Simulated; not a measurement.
A 2-atom cell of YN started from a crystallographic database, relaxed with r2SCAN in a plane-wave code: space group Fm-3m (No. 225), cubic; conventional cell a = 4.896 Å, 14.67 Å³ an atom. Y is surrounded by 6 N at 2.45 Å; N is surrounded by 6 Y at 2.45 Å. The cell was then strained (x, y and z are the cube axes), with the atoms relaxed again; stress is positive in compression. Calculated for a static, non-magnetic cell.

- Epitaxial strain of +1.17 % in the (001) plane: the free normal strain is -0.58 % and the in-plane stress changes by -4.09 GPa.
- In that film r2SCAN's threefold valence top at Γ splits as 1+2 from the top, by 0.073 eV.

Q: What do the film's normal strain and stress say about the elastic constants?

A: ε⊥/ε∥ = (-0.0058)/(+0.0117) = -0.50, which linear elasticity sets to −2C₁₂/C₁₁. The biaxial modulus is M = −Δσ/ε∥ = 350 GPa.

Q: How much elastic energy does the film store, with 14.67 Å³ an atom?

A: u = M ε∥² = −Δσ ε∥ = +4.09 × (+0.0117) = 0.0479 GPa, and 1 GPa Å³ is 6.2415 meV: 4.38 meV an atom. The total energies of the two runs differ by 4.57 meV an atom.

Q: Extract the shear deformation potential b.

A: Without spin-orbit coupling the splitting is 3|b| |ε_zz − ε_xx| = 3|b| × 0.0175, so |b| = 0.073/0.0525 = 1.39 eV.

Where an edge lies off the special points, it is a point of the mesh or the k point where a search put PBE's edge or least direct gap, reused for the other functionals, whose own edges may lie a little apart.

Timing: of two timed runs behind this (r2SCAN single point; inputs of 2 atoms), the shorter took 1.5 s of wall time and the longer 2.3 s, on 4 threads of Intel Xeon Platinum 8259CL (Skylake/Cascade Lake). Launch command: `dft run input.yaml --threads 4 --pin off --max-ram 5529MiB --backend cpu --events-out ev --progress --plain --runs-dir out`. The hosts were shared, so the times are rough. The program was a development build.
